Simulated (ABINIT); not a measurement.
Runs of ABINIT 10.8.3 (patched build) on TaN. The structure is cubic, space group Fm-3m (No. 225). The conventional cell has a = 4.423 Å, b = 4.423 Å, c = 4.423 Å, α = 90.00°, β = 90.00°, γ = 90.00°. Ta (site symmetry m-3m) has 6 N at 2.21 Å as nearest neighbours. N (site symmetry m-3m) has 6 Ta at 2.21 Å as nearest neighbours. The cell comes from a database or a generator and needn't be the stable form of this composition.

```csv
task,level,potentials or basis,k mesh,cutoff (eV),fine-grid cutoff,mesh quality,gap on the mesh (eV),pressure (GPa),V0 of scaled cells (Å³/atom),B0 (GPa)
equation of state,revPBE,JTH PAW PBE v2.0,10 × 10 × 10,680,1278.94 eV,not flagged,-,-,10.88,321
band structure,PBEsol,PseudoDojo NC SR PBEsol v0.4.1 standard,10 × 10 × 10,1143,-,not flagged,none,-11.1,-,-
equation of state,SOGGA,JTH PAW PBE v2.0,10 × 10 × 10,680,1278.94 eV,not flagged,-,-,10.41,366
single point,r2SCAN,JTH PAW PBE v2.0,4 × 4 × 4,816,1414.99 eV,coarse,none,-2.3,-,-
equation of state,LDA,JTH PAW LDA v2.0,10 × 10 × 10,680,1278.94 eV,not flagged,-,-,(a),(b)
equation of state,BP86,JTH PAW PBE v2.0,10 × 10 × 10,680,1278.94 eV,not flagged,-,-,10.82,326
equation of state,PW91,JTH PAW PBE v2.0,10 × 10 × 10,680,1278.94 eV,not flagged,-,-,10.77,331
equation of state,LDA,JTH PAW LDA v2.0,10 × 10 × 10,544,1088.46 eV,not flagged,-,-,(c),379
```

Alike in all rows: no spin polarisation; cell as given; smearing fermi-dirac 0.05 eV.

Problem. Fill in the values left out.

Solution. (a) 10.25; (b) 377; (c) 10.26.

Caveats: some runs use coarse meshes; pressures at fixed basis lie under the slope of the energies (some runs); the PAW data sets were made with another functional, which shifts forces and pressure a little (some runs); spin-orbit coupling is left out, which moves the levels of the heavy elements (some runs).

A k mesh can miss the band edges, and the runs leave out spin-orbit coupling on Ta.

A gap of «none» marks a metal or a gap under the smearing width.

Runs at the PBE level aren't shown here.

Wall-clock times with 2 atoms in the input: r2SCAN single point, 40 s; PBEsol band structure, 2 min; LDA equation of state (2 runs), 1.7 to 2.8 min each; revPBE equation of state, 3.1 min; BP86 equation of state, 3.6 min; PW91 equation of state, 3.9 min; SOGGA equation of state, 4.1 min. They ran on one thread of Intel Xeon Platinum 8259CL (Skylake/Cascade Lake). Launch command: `abinit run.abi > log 2>&1`. The times give a sense of scale, and aren't a controlled comparison. The hosts were shared with other jobs.
